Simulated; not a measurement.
# Ca and its substituted relatives

All numbers below come from an electronic-structure code, DFT PBE, scalar-relativistic, plane waves, PAW. (420 eV cutoff, 12×12×8 k-mesh, Gaussian smearing of 0.10 eV, no spin polarisation)

Starting point, cell and atoms relaxed:

```xyz
2
Lattice="1.9532 -3.3828 0.0000 1.9532 3.3828 0.0000 0.0000 0.0000 6.4199" Properties=species:S:1:pos:R:3 pbc="T T T"
Ca    1.9532   -2.2560    1.6050
Ca    1.9532    2.2560    4.8150
```

Each substitution replaces an element on all its sites; cell and atoms are then relaxed within the symmetry of the start. The crystals needn't be the stable forms of their compositions. Mesh and smearing follow each crystal's size and gap, and collinear spin was kept, from parallel moments, in Co alone; the others ran without spin polarisation.

Energies of formation count from the elements' standard states in the same functional (gases as molecules, bromine and mercury as crystals, carbon as graphite, phosphorus as black phosphorus), at zero temperature and without zero-point motion.

Spin-orbit coupling is left out, which matters for the bands and energies of heavy elements.

Question: Rank these by volume per atom, smallest first.
A. Co (Ca→Co)
B. Ca (the start)
C. Be (Ca→Be)
D. Zn (Ca→Zn)
E. Mg (Ca→Mg)
F. Pb (Ca→Pb)
G. Ba (Ca→Ba)

Answer: C (7.91 Å³), A (10.86 Å³), D (15.31 Å³), E (22.98 Å³), F (31.83 Å³), B (42.42 Å³), G (63.52 Å³).

Question: Rank them by formation energy in this structure, most negative first. Some lie within 10 meV/atom of each other, which is a tie at this accuracy.
A. Ca (the start)
B. Ba (Ca→Ba)
C. Mg (Ca→Mg)
D. Zn (Ca→Zn)
E. Be (Ca→Be)
F. Pb (Ca→Pb)
G. Co (Ca→Co)

Answer: D (-0.004 eV/atom), C (-0.001 eV/atom), G (0.000 eV/atom), E (0.003 eV/atom), A (0.004 eV/atom), F (0.007 eV/atom), B (0.013 eV/atom).

Timing: 14 of the runs behind this took 3.5 s to 3 min of wall time each (median 13 s), on 1 to 2 threads of Arm Neoverse V2 (where recorded). Some hosts were shared with other jobs. The program was a development build.
